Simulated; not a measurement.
The system is BW2.

```
W B
1.0
    -2.78400    2.78400    2.37200
     2.78400   -2.78400    2.37200
     2.78400    2.78400   -2.37200
W B
4 2
Direct
  0.83080 0.66920 0.50000
  0.33080 0.83080 0.16160
  0.16920 0.33080 0.50000
  0.66920 0.16920 0.83840
  0.75000 0.75000 0.00000
  0.25000 0.25000 0.00000
```

Base run:

```yaml
Program: an electronic-structure code
Functional: PBEsol
Potentials_or_basis: all-electron LAPW, scalar-relativistic
Cutoff: 308 eV
Density_cutoff: 1233 eV
Basis_error_allowed: 0.001 eV/atom
k_mesh: 7 × 7 × 7
Occupations: fermi-dirac, width 0.05 eV
Spin: no spin polarisation
```

Its results: pressure -3.4 GPa; largest force 0.106 eV/Å.

Problem. After a change of settings the same cell gave: pressure -9.3 GPa; largest force 0.145 eV/Å. Which change was it?
A. functional from PBEsol to r2SCAN; basis error allowed from 0.001 eV/atom to 0.002 eV/atom
B. basis error allowed from 0.001 eV/atom to 0.002 eV/atom
C. functional from PBEsol to LDA; basis error allowed from 0.001 eV/atom to 0.002 eV/atom

Solution. C.

Not every run made on this cell is shown here.

Wall time of the runs with 6 atoms in the input: r2SCAN band structure, 25 s; LDA band structure, 26 s; PBEsol band structure, 27 s; PBEsol single point, 39 s. They ran on 4 threads of Arm Neoverse V1 or Intel Xeon 6975P-C (Granite Rapids). Each time covers all that its run computed. The hosts were shared with other jobs. The program was a development build.
